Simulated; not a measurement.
# Zn2SeS (P-4m2): how far a G0W0 gap depends on its settings, part 2 of 3

Plane waves. The steps go on from the part before.

## (6) Starting from LDA

Input file input.yaml:

```yaml
crystal:
  lattice:
    - [3.9090792117, 0.0, 0.0]
    - [0.0, 3.9090792117, 0.0]
    - [0.0, 0.0, 5.5226479056]
  atoms:
    - { symbol: Zn, position: [0.5, 0.0, 0.7629112388] }
    - { symbol: Zn, position: [0.0, 0.5, 0.2370887612] }
    - { symbol: Se, position: [0.0, 0.0, 0.5] }
    - { symbol: S, position: [0.5, 0.5, 0.0] }
kpoints:
  mp_grid: { grid: [4, 4, 2] }
hamiltonian:
  xc: lda
scf:
  occupations: { method: fixed }
gw:
  n_empty_bands: 317
  ecut_chi: 140
  qp_bands: [v2, c2]
  qp_kpoints: band_edges
  screening: { model: contour_deformation }
```

Started as:

```
$ dft run input.yaml --threads 2 --pin off --max-ram 3686MiB --backend cpu --events-out ev --progress --plain --runs-dir out
```

Log:

```text
Warning: RAYON_NUM_THREADS=2 ignored (pool sized by the plan → 2); use --threads N
Engine: dft, aarch64-unknown-linux-gnu
Pseudopotentials: kind: paw
Pseudopotential: Zn, paw, valence charge 12, recommended cutoff 420 eV (normal), Zn.paw
Pseudopotential: Se, paw, valence charge 16, recommended cutoff 420 eV (normal), Se.paw
Pseudopotential: S, paw, valence charge 6, recommended cutoff 420 eV (normal), S.paw
Functional definition: SPW92
  exchange = slater_x
  correlation = pw_c
Crystal: 4 atoms, lattice volume = 84.391 Å³
Basis set: ecut = 420 eV, 1675 PW (Γ)
Bands: 28, of which v1, the nominal top of the filled ones, is band 23 counted from 1 (22 counted from 0)
Symmetry: 8 space group operations
Space group: P-4m2 (ITA 115), of the structure as read, at distance tolerance 4.4e-5 Å
k-points: 12 of 32
Non-local potential: Zn, projectors of the file, l = 0: 2, l = 1: 2, l = 2: 3, l = 3: 1
Non-local potential: Se, projectors of the file, l = 0: 2, l = 1: 2, l = 2: 3, l = 3: 1
Non-local potential: S, projectors of the file, l = 0: 2, l = 1: 2, l = 2: 2
PAW form: soft (Blöchl's): semilocal exchange-correlation on the pseudo side does not see the compensation charge
PAW frozen core: Zn, regenerated for the run's functional, and the local potential with it (the file was generated under x = pbe(κ = 0.804, μ = 0.2195149727645171), c = pbe(β = 0.06672455060314922))
PAW frozen core: Se, regenerated for the run's functional, and the local potential with it (the file was generated under x = pbe(κ = 0.804, μ = 0.2195149727645171), c = pbe(β = 0.06672455060314922))
PAW frozen core: S, regenerated for the run's functional, and the local potential with it (the file was generated under x = pbe(κ = 0.804, μ = 0.2195149727645171), c = pbe(β = 0.06672455060314922))
PAW one-centre angular grid: Zn, 590 points (default); XC on 64 Gauss nodes
PAW one-centre angular grid: Se, 590 points (default); XC on 64 Gauss nodes
PAW one-centre angular grid: S, 110 points (default); XC on 64 Gauss nodes
Initial density: superposition of atomic densities (neutral atoms: chi_scale 0, normalization atom), corrected by the library's trained network
Initial wavefunctions: pseudopotential atomic-orbital guess
Functional: x = slater, c = lda
SCF iter   1: F=—  HF=-12748.157018 eV  |F-HF|=—  |Δ(HF+E_count)|=         —  Δρ=6.02e-3  dr2=2.57e-2  ethr=1.77e-3  ⟨swp⟩=4.8  Hψ=1355  notcnv=0  defer=36
preconditioner: auto → Resta (q_TF=auto, 2.466 Å⁻¹)  ε∞=6.0  [insulator: Δε(μ)=1.329 eV  Ē_g=10.893 eV  n_scr=20 (ndim 8)  ℏωp=24.3 eV  f_vac=0.070  ε∞_Penn≈6.0]
SCF iter   2: F=—  HF=-12748.150298 eV  |F-HF|=—  |Δ(HF+E_count)|=   6.72e-3  Δρ=2.67e-3  dr2=6.30e-3  ethr=5.59e-5  ⟨swp⟩=2.6  Hψ=627  notcnv=0  defer=36
SCF iter   3: F=—  HF=-12748.149121 eV  |F-HF|=—  |Δ(HF+E_count)|=   1.18e-3  Δρ=1.88e-3  dr2=1.47e-3  ethr=1.37e-5  ⟨swp⟩=2.2  Hψ=544  notcnv=0  defer=36
SCF iter   4: F=—  HF=-12748.148391 eV  |F-HF|=—  |Δ(HF+E_count)|=   7.29e-4  Δρ=4.07e-4  dr2=1.14e-4  ethr=3.20e-6  ⟨swp⟩=2.0  Hψ=540  notcnv=0  defer=36
SCF iter   5: F=—  HF=-12748.148384 eV  |F-HF|=—  |Δ(HF+E_count)|=   7.51e-6  Δρ=7.53e-5  dr2=8.01e-6  ethr=2.49e-7  ⟨swp⟩=2.2  Hψ=528  notcnv=0  defer=12
SCF iter   6: F=—  HF=-12748.148387 eV  |F-HF|=—  |Δ(HF+E_count)|=   2.69e-6  Δρ=3.72e-5  dr2=1.41e-6  ethr=1.74e-8  ⟨swp⟩=2.0  Hψ=600  notcnv=0  defer=12
SCF iter   7: F=—  HF=-12748.148385 eV  |F-HF|=—  |Δ(HF+E_count)|=   1.30e-6  Δρ=1.41e-5  dr2=2.27e-7  ethr=3.07e-9  ⟨swp⟩=2.0  Hψ=600  notcnv=0  defer=12
SCF iter   8: F=-12748.148385 eV  HF=-12748.148385 eV  |F-HF|=3.91e-9  |Δ(HF+E_count)|=   4.31e-8  Δρ=4.15e-6  dr2=1.17e-8  ethr=2.17e-10  ⟨swp⟩=7.9  Hψ=1422  notcnv=0
SCF 1 converged in 8 iterations: F = -12748.148385 eV  dr2 = 1.17e-8
NSCF: frozen V_eff on 12 k-points
G₀W₀ screening: q 1/12
G₀W₀ screening: q 2/12 (q-point 3)
G₀W₀ screening: q 3/12 (q-point 4)
G₀W₀ screening: q 4/12 (q-point 7)
G₀W₀ screening: q 5/12 (q-point 8)
G₀W₀ screening: q 6/12 (q-point 9)
G₀W₀ screening: q 7/12 (q-point 10)
G₀W₀ screening: q 8/12 (q-point 5)
G₀W₀ screening: q 9/12 (q-point 6)
G₀W₀ screening: q 10/12 (q-point 2)
G₀W₀ screening: q 11/12
G₀W₀ screening: q 12/12
G₀W₀ self-energy: k 1/6
G₀W₀ self-energy: k 2/6
G₀W₀ self-energy: k 3/6
G₀W₀ self-energy: k 4/6
G₀W₀ self-energy: k 5/6
G₀W₀ self-energy: k 6/6
SCF converged after 8 iterations
Free energy (F): -12748.148385 eV
Harris-Foulkes:  -12748.148385 eV  (|F-HF|=3.91e-9)
Internal energy: -12748.148385 eV  (E = F + TS)
E sigma→0 (E₀):  -12748.148385 eV
Fermi energy:    6.156282 eV
--- Per-component energies (eV) ---
  E_band       = -393.620875
  E_kinetic    = 489.797255
  E_local      = -6601.930566  (includes V_loc(G=0)·N_el)
  E_nonlocal   = 674.121232
  E_hartree    = 2963.248257
  E_xc         = -470.664394
  E_vxc        = -293.050055  (∫ρ·V_xc dr)
  E_paw        = -5908.888577  (= ΣΔE_a)
  E_vpaw       = -589.057387  (= ΣTr[D̂ρ^β])
  E_aug_tail   = -0.001268  (compensation charges beyond the density's cutoff)
  E_ewald      = -3899.315167
  E_core_change = 5.484842  (= ΣΔE_core)
  E_smearing   = -0.000000  (= −TS)
  E_closure    = 0.000000  (closes the sum)
  Σ components = -12748.148385   (vs F -12748.148385, Δ=0.00e0)
--- Band table (eV; the first three rows and the last of 12) ---
  k-point 0: bands = ["-40.7289", "-40.7288", "-40.7288", "-40.7142", "-40.7091", "-7.1466", "-5.9669", "-0.5310", "-0.5070", "-0.5070", "-0.4618", "-0.2062", "-0.2062", "-0.0831", "-0.0805", "-0.0166", "0.1295", "1.3305", "3.8135", "3.8135", "6.0932", "6.1563", "6.1563", "7.5181", "9.1110", "9.6624", "12.0723", "12.0723"]
  k-point 1: bands = ["-40.7289", "-40.7288", "-40.7288", "-40.7142", "-40.7091", "-6.6467", "-6.5722", "-0.5527", "-0.5021", "-0.4161", "-0.4161", "-0.3354", "-0.3354", "-0.1341", "-0.0919", "-0.0598", "-0.0373", "3.2773", "3.2989", "4.4982", "4.4982", "5.1733", "5.1733", "9.9143", "9.9840", "10.3138", "10.4808", "14.2441"]
  k-point 2: bands = ["-40.7289", "-40.7288", "-40.7288", "-40.7140", "-40.7092", "-6.8641", "-5.9889", "-0.4912", "-0.4703", "-0.4514", "-0.4075", "-0.2549", "-0.1674", "-0.0929", "-0.0733", "-0.0493", "0.2356", "1.3355", "2.8789", "3.9551", "4.2028", "5.2017", "5.9711", "9.2059", "9.8480", "11.5760", "11.8711", "12.4974"]
  k-point 11: bands = ["-40.7289", "-40.7289", "-40.7286", "-40.7135", "-40.7093", "-5.9814", "-5.9413", "-0.3881", "-0.3881", "-0.2890", "-0.2369", "-0.1178", "-0.1178", "-0.1128", "-0.1128", "0.2678", "0.2810", "1.3520", "1.3520", "3.2291", "3.3063", "3.3063", "3.4189", "11.4912", "11.5831", "11.7582", "11.7582", "13.3456"]
--- G₀W₀: contour deformation, 7 samples at zero and on the imaginary axis and 1 off it, 32 q-points, 317 empty bands' worth ---
  eigenvalues of the whole cell's RPA ε∞ on this k-mesh (on a slab, of 1 + 4πα/V) = 9.8189, 11.0582, 11.0582; static W/v taken at q = 0 is 0.095386
  gw.qp_kpoints: band_edges: 6 of 12 stored k-points solved, in 1 pass; an edge of the gap read off the rows below is read off those points alone
    valence top: of the k-points left out ik 4 came nearest to being solved in a further pass, in band 23 (counted from 1, as in the quasiparticle table): it holds the edge there only if its correction is more favourable than any solved in that band by at least 0.620 eV; those differ by 0.067 eV
    conduction bottom: of the k-points left out ik 3 came nearest to being solved in a further pass, in band 24 (counted from 1, as in the quasiparticle table): it holds the edge there only if its correction is more favourable than any solved in that band by at least 1.780 eV; those differ by 0.332 eV
    ik  band        ε_KS         Σx   Σc(E_QP)       V_xc       Z   E_QP_lin       E_QP  E_QP is
     0    22      6.1563   -22.3167     2.3053   -19.4070  0.7474     5.5382     5.5519  root
     0    23      6.1563   -22.3167     2.3053   -19.4070  0.7474     5.5382     5.5519  root
     0    24      7.5181    -9.4669    -4.1485   -14.1767  0.7737     8.0904     8.0794  root
     0    25      9.1110    -7.3507    -3.8459   -11.5174  0.7808     9.4349     9.4317  root
     1    22      5.1733   -20.0243     2.3348   -17.0476  0.7456     4.5144     4.5314  root
     1    23      5.1733   -20.0243     2.3348   -17.0476  0.7456     4.5144     4.5314  root
     1    24      9.9143    -9.0365    -4.5286   -14.1916  0.7612    10.5564    10.5408  root
     1    25      9.9840    -7.1688    -4.2997   -11.8652  0.7698    10.3862    10.3807  root
     2    22      5.2017   -21.0737     2.4618   -17.9846  0.7419     4.5587     4.5744  root
     2    23      5.9711   -21.8383     2.3091   -18.9166  0.7471     5.3442     5.3585  root
     2    24      9.2059    -9.6165    -4.2717   -14.4149  0.7637     9.7426     9.7326  root
     2    25      9.8480    -8.2743    -4.1626   -12.8996  0.7730    10.3183    10.3108  root
     5    22      5.2645   -20.9285     2.3681   -17.9323  0.7443     4.6209     4.6365  root
     5    23      5.5921   -20.3753     2.2140   -17.5378  0.7490     4.9533     4.9686  root
     5    24      8.7004    -8.8294    -4.2446   -13.6097  0.7716     9.2462     9.2359  root
     5    25      8.9311    -8.8390    -4.3136   -13.7652  0.7739     9.5577     9.5437  root
     7    22      5.1142   -20.9731     2.4466   -17.8926  0.7420     4.4641     4.4802  root
     7    23      5.2524   -20.9212     2.4654   -17.8192  0.7410     4.5995     4.6158  root
     7    24     10.4102    -9.1901    -4.6891   -14.5354  0.7595    11.0842    11.0665  root
     7    25     10.4302    -8.7535    -4.5930   -13.9187  0.7624    11.0152    11.0025  root
    10    22      3.8785   -18.8854     2.6740   -15.5483  0.7299     3.1956     3.2153  root
    10    23      4.0731   -18.8587     2.4945   -15.6933  0.7384     3.3824     3.4022  root
    10    24      8.8445    -7.4634    -3.8073   -11.5950  0.7807     9.1721     9.1687  root
    10    25      9.3108    -7.2611    -3.8095   -11.3429  0.7808     9.5854     9.5831  root
```

It took 2.7 min on 2 threads of Arm Neoverse V1, shared host; peak memory 0.97 GiB.

On its 4×4×2 mesh the gap goes from 1.36 eV (LDA) to 2.53 eV, a shift of +1.17 eV, with 317 empty bands and a screening cutoff of 140 eV. The renormalisation factors Z of the two edge bands lie between 0.74 and 0.78.

## (7) Starting from PBE

Edit input.yaml of step 6 so:

```diff
@@ -13,3 +13,3 @@
 hamiltonian:
-  xc: lda
+  xc: pbe
 scf:
```

Started as:

```
$ dft run input.yaml --threads 2 --pin off --max-ram 3686MiB --backend cpu --events-out ev --progress --plain --runs-dir out
```

Log:

```text
Warning: RAYON_NUM_THREADS=2 ignored (pool sized by the plan → 2); use --threads N
[... 5 set-up lines as earlier in the session ...]
Functional definition: PBE
  parameter kappa = 0.804
  parameter beta = 0.06672455060314922
  exchange = pbe_x(kappa = kappa, mu = beta*pi^2/3)
  correlation = pbe_c(beta = beta)
Crystal: 4 atoms, lattice volume = 84.391 Å³
Basis set: ecut = 420 eV, 1675 PW (Γ)
Bands: 28, of which v1, the nominal top of the filled ones, is band 23 counted from 1 (22 counted from 0)
[... 2 set-up lines as earlier in the session ...]
k-points: 12 of 32
[... 9 set-up lines as earlier in the session ...]
Functional: x = pbe(κ = 0.804, μ = 0.2195149727645171), c = pbe(β = 0.06672455060314922)
SCF iter   1: F=—  HF=-13012.165548 eV  |F-HF|=—  |Δ(HF+E_count)|=         —  Δρ=5.14e-4  dr2=1.83e-4  ethr=1.77e-3  ⟨swp⟩=4.7  Hψ=1355  notcnv=0  defer=36
preconditioner: auto → Resta (q_TF=auto, 2.466 Å⁻¹)  ε∞=5.9  [insulator: Δε(μ)=1.610 eV  Ē_g=10.976 eV  n_scr=20 (ndim 8)  ℏωp=24.3 eV  f_vac=0.070  ε∞_Penn≈5.9]
SCF iter   2: F=—  HF=-13012.165500 eV  |F-HF|=—  |Δ(HF+E_count)|=   4.79e-5  Δρ=3.60e-4  dr2=1.07e-4  ethr=3.98e-7  ⟨swp⟩=2.1  Hψ=730  notcnv=0  defer=36
SCF iter   3: F=—  HF=-13012.165542 eV  |F-HF|=—  |Δ(HF+E_count)|=   4.21e-5  Δρ=1.46e-4  dr2=2.09e-5  ethr=2.33e-7  ⟨swp⟩=2.0  Hψ=605  notcnv=0  defer=32
SCF iter   4: F=—  HF=-13012.165564 eV  |F-HF|=—  |Δ(HF+E_count)|=   2.19e-5  Δρ=6.41e-5  dr2=4.85e-6  ethr=4.55e-8  ⟨swp⟩=2.0  Hψ=543  notcnv=0  defer=18
SCF iter   5: F=—  HF=-13012.165564 eV  |F-HF|=—  |Δ(HF+E_count)|=   9.30e-8  Δρ=5.81e-5  dr2=1.95e-6  ethr=1.05e-8  ⟨swp⟩=2.0  Hψ=600  notcnv=0  defer=19
SCF iter   6: F=—  HF=-13012.165563 eV  |F-HF|=—  |Δ(HF+E_count)|=   5.26e-7  Δρ=1.25e-5  dr2=2.20e-7  ethr=4.24e-9  ⟨swp⟩=2.0  Hψ=516  notcnv=0  defer=19
SCF iter   7: F=-13012.165563 eV  HF=-13012.165563 eV  |F-HF|=1.68e-8  |Δ(HF+E_count)|=   1.71e-7  Δρ=4.07e-6  dr2=3.00e-8  ethr=2.17e-10  ⟨swp⟩=7.8  Hψ=1350  notcnv=0
SCF 1 converged in 7 iterations: F = -13012.165563 eV  dr2 = 3.00e-8
NSCF: frozen V_eff on 12 k-points
G₀W₀ screening: q 1/12
G₀W₀ screening: q 2/12 (q-point 3)
G₀W₀ screening: q 3/12 (q-point 4)
G₀W₀ screening: q 4/12 (q-point 7)
G₀W₀ screening: q 5/12 (q-point 8)
G₀W₀ screening: q 6/12 (q-point 9)
G₀W₀ screening: q 7/12 (q-point 10)
G₀W₀ screening: q 8/12 (q-point 5)
G₀W₀ screening: q 9/12 (q-point 6)
G₀W₀ screening: q 10/12 (q-point 2)
G₀W₀ screening: q 11/12
G₀W₀ screening: q 12/12
G₀W₀ self-energy: k 1/6
G₀W₀ self-energy: k 2/6
G₀W₀ self-energy: k 3/6
G₀W₀ self-energy: k 4/6
G₀W₀ self-energy: k 5/6
G₀W₀ self-energy: k 6/6
SCF converged after 7 iterations
Free energy (F): -13012.165563 eV
Harris-Foulkes:  -13012.165563 eV  (|F-HF|=1.68e-8)
Internal energy: -13012.165563 eV  (E = F + TS)
E sigma→0 (E₀):  -13012.165563 eV
Fermi energy:    6.461040 eV
--- Per-component energies (eV) ---
  E_band       = -374.169547
  E_kinetic    = 488.937871
  E_local      = -6584.059522  (includes V_loc(G=0)·N_el)
  E_nonlocal   = 660.986227
  E_hartree    = 2965.151029
  E_xc         = -476.094654
  E_vxc        = -290.105373  (∫ρ·V_xc dr)
  E_paw        = -6167.770089  (= ΣΔE_a)
  E_vpaw       = -580.230539  (= ΣTr[D̂ρ^β])
  E_aug_tail   = -0.001259  (compensation charges beyond the density's cutoff)
  E_ewald      = -3899.315167
  E_smearing   = -0.000000  (= −TS)
  E_closure    = 0.000000  (closes the sum)
  Σ components = -13012.165563   (vs F -13012.165563, Δ=0.00e0)
--- Band table (eV; the first three rows and the last of 12) ---
  k-point 0: bands = ["-40.2175", "-40.2173", "-40.2173", "-40.2029", "-40.1980", "-6.8224", "-5.6608", "-0.0934", "-0.0687", "-0.0687", "-0.0253", "0.2391", "0.2391", "0.3692", "0.3723", "0.4369", "0.5798", "1.7262", "4.1360", "4.1360", "6.3950", "6.4610", "6.4610", "8.0714", "9.6169", "10.1338", "12.4977", "12.4977"]
  k-point 1: bands = ["-40.2175", "-40.2173", "-40.2173", "-40.2029", "-40.1980", "-6.3082", "-6.2781", "-0.1151", "-0.0664", "0.0238", "0.0238", "0.1063", "0.1063", "0.3178", "0.3625", "0.3934", "0.4159", "3.6581", "3.6871", "4.8125", "4.8125", "5.4993", "5.4993", "10.3770", "10.4838", "10.8267", "10.9221", "14.6713"]
  k-point 2: bands = ["-40.2174", "-40.2174", "-40.2173", "-40.2027", "-40.1980", "-6.5434", "-5.6824", "-0.0532", "-0.0314", "-0.0112", "0.0316", "0.1888", "0.2835", "0.3601", "0.3796", "0.4040", "0.6833", "1.7181", "3.2363", "4.3309", "4.5219", "5.5236", "6.2787", "9.6934", "10.3357", "12.0210", "12.3371", "12.9208"]
  k-point 11: bands = ["-40.2175", "-40.2175", "-40.2172", "-40.2022", "-40.1981", "-5.6947", "-5.6129", "0.0514", "0.0514", "0.1571", "0.2126", "0.3314", "0.3314", "0.3395", "0.3395", "0.7170", "0.7264", "1.7325", "1.7325", "3.5678", "3.6594", "3.6594", "3.7733", "11.9437", "12.0430", "12.1804", "12.1804", "13.8221"]
--- G₀W₀: contour deformation, 7 samples at zero and on the imaginary axis and 1 off it, 32 q-points, 317 empty bands' worth ---
  eigenvalues of the whole cell's RPA ε∞ on this k-mesh (on a slab, of 1 + 4πα/V) = 8.0031, 8.9200, 8.9200; static W/v taken at q = 0 is 0.117714
  gw.qp_kpoints: band_edges: 6 of 12 stored k-points solved, in 1 pass; an edge of the gap read off the rows below is read off those points alone
    valence top: of the k-points left out ik 4 came nearest to being solved in a further pass, in band 23 (counted from 1, as in the quasiparticle table): it holds the edge there only if its correction is more favourable than any solved in that band by at least 0.605 eV; those differ by 0.119 eV
    conduction bottom: of the k-points left out ik 3 came nearest to being solved in a further pass, in band 24 (counted from 1, as in the quasiparticle table): it holds the edge there only if its correction is more favourable than any solved in that band by at least 1.711 eV; those differ by 0.411 eV
    ik  band        ε_KS         Σx   Σc(E_QP)       V_xc       Z   E_QP_lin       E_QP  E_QP is
     0    22      6.4610   -22.4735     2.3934   -19.2546  0.7563     5.6144     5.6355  root
     0    23      6.4610   -22.4735     2.3934   -19.2546  0.7563     5.6144     5.6355  root
     0    24      8.0714    -9.3225    -4.0579   -13.6115  0.7834     8.3036     8.3024  root
     0    25      9.6169    -7.3188    -3.7277   -11.0417  0.7903     9.6120     9.6120  root
     1    22      5.4993   -20.1651     2.4228   -16.8356  0.7548     4.5635     4.5925  root
     1    23      5.4993   -20.1651     2.4228   -16.8356  0.7548     4.5635     4.5925  root
     1    24     10.3770    -9.0559    -4.4128   -13.8618  0.7703    10.7740    10.7701  root
     1    25     10.4838    -7.0692    -4.1746   -11.3347  0.7797    10.5749    10.5747  root
     2    22      5.5236   -21.2973     2.5566   -17.8816  0.7508     4.6399     4.6645  root
     2    23      6.2787   -21.9856     2.3950   -18.7495  0.7561     5.4150     5.4375  root
     2    24      9.6934    -9.4714    -4.1804   -13.9128  0.7737     9.9560     9.9544  root
     2    25     10.3357    -8.2600    -4.0465   -12.4774  0.7823    10.5072    10.5065  root
     5    22      5.5785   -21.0930     2.4592   -17.7681  0.7533     4.6880     4.7128  root
     5    23      5.9093   -20.4954     2.3007   -17.3119  0.7580     5.0003     5.0265  root
     5    24      9.2005    -8.7579    -4.1334   -13.1386  0.7811     9.4492     9.4479  root
     5    25      9.4483    -8.7906    -4.1981   -13.2938  0.7832     9.7555     9.7534  root
     7    22      5.4292   -21.1606     2.5376   -17.7585  0.7509     4.5398     4.5648  root
     7    23      5.5639   -21.0975     2.5535   -17.6812  0.7500     4.6760     4.7010  root
     7    24     10.8772    -9.1506    -4.5626   -14.1222  0.7689    11.2907    11.2863  root
     7    25     10.8953    -8.7057    -4.4651   -13.4823  0.7721    11.2093    11.2068  root
    10    22      4.2031   -19.0344     2.7581   -15.3682  0.7393     3.2632     3.2949  root
    10    23      4.4025   -18.9865     2.5859   -15.4559  0.7478     3.4236     3.4578  root
    10    24      9.3467    -7.4154    -3.6895   -11.1035  0.7900     9.3453     9.3453  root
    10    25      9.8073    -7.2210    -3.6920   -10.8678  0.7903     9.7622     9.7622  root
```

Wall time 2.6 min (2 threads of Arm Neoverse V1, shared host); peak memory 0.97 GiB.

On its 4×4×2 mesh the gap goes from 1.61 eV (PBE) to 2.67 eV, a shift of +1.06 eV, with 317 empty bands and a screening cutoff of 140 eV. The renormalisation factors Z of the two edge bands lie between 0.75 and 0.79.

## (8) A plasmon pole in place of the full frequency dependence

Edit input.yaml of step 7 so:

```diff
@@ -13,3 +13,3 @@
 hamiltonian:
-  xc: pbe
+  xc: r2scan
 scf:
@@ -21,2 +21,2 @@
   qp_kpoints: band_edges
-  screening: { model: contour_deformation }
+  screening: { model: godby_needs }
```

Started as:

```
$ dft run input.yaml --threads 2 --pin off --max-ram 3686MiB --backend cpu --events-out ev --progress --plain --runs-dir out
```

Log, shortened:

```text
Warning: RAYON_NUM_THREADS=2 ignored (pool sized by the plan → 2); use --threads N
[...]
[... 5 set-up lines as earlier in the session ...]
[...]
Crystal: 4 atoms, lattice volume = 84.391 Å³
[...]
     7    24     11.1090    -8.9429    -4.3922   -13.7767  0.8136    11.5518    11.5507  root
     7    25     11.1104    -8.4991    -4.3016   -13.1388  0.8166    11.4492    11.4485  root
    10    22      3.8524   -19.1679     2.5963   -15.8295  0.7921     3.1057     3.1104  root
    10    23      4.0511   -19.1417     2.4562   -15.9648  0.7923     3.3370     3.3304  root
    10    24      9.3810    -7.2429    -3.6035   -10.9328  0.8283     9.4674     9.4674  root
    10    25      9.8517    -7.0463    -3.6174   -10.6852  0.8293     9.8731     9.8731  root
```

Wall time 2.5 min (2 threads of Arm Neoverse V1, shared host); peak memory 1.2 GiB.

On its 4×4×2 mesh the gap goes from 2.16 eV (r2SCAN) to 2.95 eV, a shift of +0.79 eV, with 317 empty bands and a screening cutoff of 140 eV. The renormalisation factors Z of the two edge bands lie between 0.79 and 0.83.

[end of part 2 of 3]
